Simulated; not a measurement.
Crystal: P2W.

```
W P
1.0
     1.58245   -5.57995    0.00000
     1.58245    5.57995    0.00000
     0.00000    0.00000    4.97320
W P
2 4
Direct
  0.09314 0.90686 0.50000
  0.90686 0.09314 0.00000
  0.29800 0.70200 0.30030
  0.70200 0.29800 0.80030
  0.42990 0.57010 0.61670
  0.57010 0.42990 0.11670
```

Program: an electronic-structure code. Alike in all runs: potentials or basis built-in PAW; no spin polarisation; cell as given; k mesh 9 × 9 × 6; cutoff (eV) 420; smearing fermi-dirac 0.05 eV.

Problem. Order these runs on this cell by their pressure, lowest first.
A. level LDA; points for each segment of the path 14
B. level PBEsol+U; U W d U = 5 eV; hubbard projectors ortho-atomic (the default); double counting fll (the default)
C. level PBEsol+U; U W d U = 8 eV; hubbard projectors ortho-atomic (the default); double counting fll (the default)

Solution. A (-5.3 GPa), B (-1.4 GPa), C (1.6 GPa).

Caveats: the PAW data sets come from PBE, with cores solved anew for the run's functional, which leaves a small shift of forces and pressure; U without spin polarisation on a metal has little footing (some runs); the U is typed as a test and isn't derived for this compound (some runs); the density of states is complete only up to the lowest level of the last band computed (some runs).

Not every run made on this cell is shown here.

Time and hardware: 3 timed runs behind this (inputs of 6 atoms) took 42 to 71 s of wall time each, on 2 threads of Arm Neoverse V2. Of these: LDA band structure, 42 s. Launch command: `dft run input.yaml --threads 2 --pin off --max-ram 5632MiB --backend cpu --events-out ev --progress --plain --runs-dir out`. The hosts were shared, and the program was a development build.
